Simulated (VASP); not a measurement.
A run of VASP 6.6.1:

INCAR

```
PREC     = Accurate       # precision mode
ENCUT    = 600            # plane-wave cutoff, eV
EDIFF    = 1E-6           # SCF threshold, eV
ISMEAR   = 0              # smearing method
SIGMA    = 0.03           # smearing width, eV
LREAL    = F              # projectors in reciprocal space
LASPH    = T              # aspherical terms in the spheres
NELM     = 80             # most SCF steps
ALGO     = Normal         # electronic algorithm
ISIF     = 3              # what is computed and relaxed
LWAVE    = F              # write WAVECAR
LCHARG   = F              # write CHGCAR
GGA      = PE             # functional
IBRION   = 2              # ionic algorithm
NSW      = 90             # ionic steps
EDIFFG   = -0.01          # ionic threshold
KPAR     = 4
```

KPOINTS

```
regular mesh
0
Gamma
  6 6 5
```

POSCAR

```
SiO2
1.0
    4.9158000000      0.0000000000      0.0000000000
   -2.4579000000      4.2572076799      0.0000000000
    0.0000000000      0.0000000000      5.4091000000
Si O
3 6
Direct
    0.5303000000      0.0000000000      0.3333333333
    0.0000000000      0.5303000000      0.6666666667
    0.4697000000      0.4697000000      0.0000000000
    0.1462000000      0.4142000000      0.8810000000
    0.5858000000      0.7320000000      0.2143333333
    0.2680000000      0.8538000000      0.5476666667
    0.4142000000      0.1462000000      0.1190000000
    0.7320000000      0.5858000000      0.7856666667
    0.8538000000      0.2680000000      0.4523333333
```

Potentials or basis: VASP PAW PBE potentials, release 64 (Si, O).

Launch:

```console
$ cat potpaw_PBE.64/Si/POTCAR potpaw_PBE.64/O/POTCAR > POTCAR
$ mpirun -np 4 vasp_std > vasp.out
```

Hardware: 4 MPI ranks on Intel(R) Xeon(R) Platinum 8175M CPU @ 2.50GHz (Skylake/Cascade Lake), with other jobs on the host.

Question: How long does it take, and how much memory?

Answer: Run time: 11 min on 4 MPI ranks on Intel(R) Xeon(R) Platinum 8175M CPU @ 2.50GHz (Skylake/Cascade Lake) (shared host), peak memory 0.3 GiB a rank. Counts: scf iterations 145, k points 27, ion steps 25.
